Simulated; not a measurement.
The system is SiO2.

```
Si O
1.0
     5.06052    0.00000    0.00000
    -2.53026    4.38254    0.00000
     0.00000    0.00000    5.54135
Si O
3 6
Direct
  0.50000 0.00000 0.00000
  0.50000 0.50000 0.66667
  0.00000 0.50000 0.33333
  0.20861 0.79139 0.16667
  0.20861 0.41721 0.50000
  0.41721 0.20861 0.83333
  0.79139 0.20861 0.16667
  0.79139 0.58279 0.50000
  0.58279 0.79139 0.83333
```

The cell comes from a database or a generator and needn't be the stable form of this composition.

Base run:

| Quantity | Value |
| --- | --- |
| Program | unnamed code |
| Functional | PBE |
| Potentials or basis | built-in PAW |
| Cutoff | 250 eV |
| Density cutoff | 1000 eV |
| k mesh | 6 × 6 × 5 |
| Occupations | fermi-dirac, width 0.05 eV |
| Spin | no spin polarisation |

Its results: band gap on the k mesh 5.54 eV, indirect (least direct gap 5.82 eV); pressure 7.3 GPa; largest force 0.447 eV/Å.

Question: The run is repeated on the same cell with these changes: cutoff from 250 eV to 420 eV (not typed: the program's choice for these potentials); k mesh from 6 × 6 × 5 to 3 × 3 × 2. What comes out?

Answer: Band gap on the k mesh 5.72 eV, indirect (least direct gap 5.91 eV); pressure 5.0 GPa; largest force 0.248 eV/Å.

Caveats: some runs use coarse meshes; odd divisions of the mesh miss points on the zone boundary, where band edges often lie, so the gap on the mesh can be too wide; the pressure holds a Pulay correction of +67.3 GPa for the finite cutoff (some runs); the cutoff lies under the one recommended for these potentials (some runs).

A k mesh can miss the band edges.

Timing: of two timed runs behind this (PBE single point; inputs of 9 atoms), the shorter needed 0.59 s of wall time and the longer 0.88 s, on 4 threads of Arm Neoverse V2. Launch command: `dft run input.yaml --threads 4 --pin off --max-ram 11264MiB --backend cpu --events-out ev --progress --plain --runs-dir out`. The hosts were shared with other jobs. The program was a development build.
